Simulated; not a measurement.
**Relaxing TlPb**

The calculation used DFT PBEsol, scalar-relativistic, plane waves, PAW. (420 eV cutoff, 12×12×2 k-mesh, Gaussian smearing of 0.10 eV, no spin polarisation)

What was changed: biaxial strain in the a-b plane, c and atoms relaxed: +1.0 %.

Spin–orbit coupling is left out, which can shift energies with elements as heavy as these.

Input:

```yaml
crystal:
  lattice:
    - [3.5058044741, 0.0, 0.0]
    - [-1.7529022371, 3.0361157353, 0.0]
    - [0.0, 0.0, 16.7446877019]
  atoms:
    - { symbol: Tl, position: [0.6666666667, 0.3333333333, 0.8333333333] }
    - { symbol: Tl, position: [0.3333333333, 0.6666666667, 0.1666666667] }
    - { symbol: Tl, position: [0.0, 0.0, 0.5] }
    - { symbol: Pb, position: [0.0, 0.0, 0.0] }
    - { symbol: Pb, position: [0.6666666667, 0.3333333333, 0.3333333333] }
    - { symbol: Pb, position: [0.3333333333, 0.6666666667, 0.6666666667] }
basis:
  ecutwfc: 420
kpoints:
  mp_grid: { grid: [12, 12, 2] }
hamiltonian:
  xc: pbesol
scf:
  occupations: { method: gaussian, width: 0.1 }
output:
  forces: true
  stress: true
  eigenvalues: true
relax:
  adjacent_minimum: "off"
  f_tol: 0.008
  max_steps: 40
  cell: { stress_tol: 0.05, fix: [a, b, gamma] }
```

F is the free energy. Steps run on the plane waves of an earlier cell, but the last one, and at times one on the way, on a freshly chosen basis, so a repeated geometry can differ a little in energy. The held parts of the cell keep their stress, so P needn't end at zero.

Steps:

| step | F − F(1) (eV) | largest force component (eV/Å) | V (Å³/atom) | P (GPa) |
| --- | --- | --- | --- | --- |
| 1 | 0.0000 | 0.000 | 29.705 | -0.58 |
| 2 | -0.0022 | 0.000 | 29.554 | -0.38 |
| 3 | -0.0038 | 0.000 | 29.222 | 0.09 |
| 4 | -0.0039 | 0.000 | 29.301 | -0.02 |
| 5 | -0.0035 | 0.000 | 29.301 | -0.02 |

Relaxed structure:

```cif
data_structure
_symmetry_space_group_name_H-M 'P 1'
_symmetry_Int_Tables_number 1
_cell_length_a 3.5058
_cell_length_b 3.5058
_cell_length_c 16.5167
_cell_angle_alpha 90.000
_cell_angle_beta 90.000
_cell_angle_gamma 120.000
_cell_volume 175.80
loop_
_atom_site_label
_atom_site_type_symbol
_atom_site_fract_x
_atom_site_fract_y
_atom_site_fract_z
_atom_site_occupancy
Tl1 Tl 0.66667 0.33333 0.83333 1
Tl2 Tl 0.33333 0.66667 0.16667 1
Tl3 Tl 0.00000 0.00000 0.50000 1
Pb1 Pb 0.00000 0.00000 0.00000 1
Pb2 Pb 0.66667 0.33333 0.33333 1
Pb3 Pb 0.33333 0.66667 0.66667 1
```

The structure is trigonal, space group R-3m (No. 166). The conventional cell has a = 3.506 Å, b = 3.506 Å, c = 16.517 Å, α = 90.00°, β = 90.00°, γ = 120.00°. Tl (site symmetry -3m) is surrounded by 6 Pb at 3.42 Å and 6 Tl at 3.51 Å. Pb (site symmetry -3m) is surrounded by 6 Tl at 3.42 Å and 6 Pb at 3.51 Å.

The run converged. The run took of the order of 40 core-seconds.